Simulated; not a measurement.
A 2-atom cell of CsI (Fm-3m) from a materials database (r2SCAN geometry), in the program:

```cif
data_structure
_symmetry_space_group_name_H-M 'P 1'
_symmetry_Int_Tables_number 1
_cell_length_a 5.5052
_cell_length_b 5.5052
_cell_length_c 5.5052
_cell_angle_alpha 60.000
_cell_angle_beta 60.000
_cell_angle_gamma 60.000
_cell_volume 117.98
loop_
_atom_site_label
_atom_site_type_symbol
_atom_site_fract_x
_atom_site_fract_y
_atom_site_fract_z
_atom_site_occupancy
Cs1 Cs 0.00000 0.00000 0.00000 1
I1 I 0.50000 0.50000 0.50000 1
```

G0W0@r2SCAN with 1605 empty bands, a screening cutoff of 300 eV and a 4×4×4 mesh (PAW, contour deformation) gives 6.403 eV over the mesh points, from an r2SCAN gap of 4.478 eV; it sums over 1618 bands with 1411 plane waves in the screening and a wave cutoff of 500 eV. The G0W0 figures hold for the stated bands, cutoff and mesh and aren't extrapolated. (Simulation; spin polarisation is off.)

Task: Estimate the gap with starting point PBE0, empty bands 874, screening cutoff 220 eV.

Result: 6.767 eV (+0.364 eV), from a Kohn-Sham gap of 5.589 eV.

Task: Estimate the gap with empty bands 352, screening cutoff 120 eV.

Result: 6.302 eV (-0.101 eV), from a Kohn-Sham gap of 4.478 eV.

Task: Estimate the gap with mesh 6×6×6, empty bands 191, screening cutoff 80 eV.

Result: 6.177 eV (-0.226 eV), from a Kohn-Sham gap of 4.478 eV.

Task: Estimate the gap with starting point HSE06, empty bands 874, screening cutoff 220 eV.

Result: 6.544 eV (+0.141 eV), from a Kohn-Sham gap of 4.887 eV.

Spin-orbit coupling is left out, which matters wherever the heavy atoms make up the band edges.

Run times: 5 timed runs behind this (inputs of 2 atoms) needed 7.5 to 49 s of wall time each (median 46 s), on one NVIDIA H100 GPU, with 4 threads of AMD EPYC 7R13 (Zen 3). The hosts were shared, and the program was a development build.
